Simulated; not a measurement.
One structure, 4 elements: LiH, NaH, RbH, CsH

Plane-wave DFT with scalar-relativistic PAW potentials, cutoff 420 eV, Γ-centred meshes chosen by cell and gap, Gaussian smearing with energies taken to zero width. Every cell was relaxed (cell and atoms) in a run of its own, within the symmetry of its start. Functional: PBEsol.

All members share space group Fm-3m and the same sites; only the element on one set of sites changes (Li, Na, Rb, Cs). Members needn't be the stable form of their composition. Energies over the elements, where given, are against the elements' standard states in the same functional (H₂, N₂, O₂ and halogens uncorrected, Hg as a solid). The first member:

Space group Fm-3m (No. 225). a = 3.980 Å, b = 3.980 Å, c = 3.980 Å, α = 90.00°, β = 90.00°, γ = 90.00°
```tsv
atom	site	symmetry	x	y	z
Li	4a	m-3m	0.0000	0.0000	0.0000
H	4b	m-3m	0.5000	0.0000	0.0000
```

How do size, gap and binding change down the group?

| compound | V (Å³/atom) | a (Å) | gap on mesh (eV) | energy over elements (eV/atom) |
| --- | --- | --- | --- | --- |
| LiH | 7.88 | 3.980 | 2.73 | -0.448 |
| NaH | 13.75 | 4.791 | 3.61 | -0.216 |
| RbH | 25.99 | 5.924 | 2.69 | -0.185 |
| CsH | 30.52 | 6.250 | 2.06 | -0.198 |

Over the series the volume grows at each step down the group; the gap has no steady trend; binding against the elements is strongest for Li.

Spin-orbit coupling is left out, which matters for the bands of heavy elements.

Cost: 9 timed runs behind this needed 1.3 to 10 s of wall time each (median 2.2 s), on 1 to 4 threads of Arm Neoverse N1 or Intel Xeon 6975P-C (Granite Rapids), where recorded. Some hosts were shared with other jobs. The program was a development build.
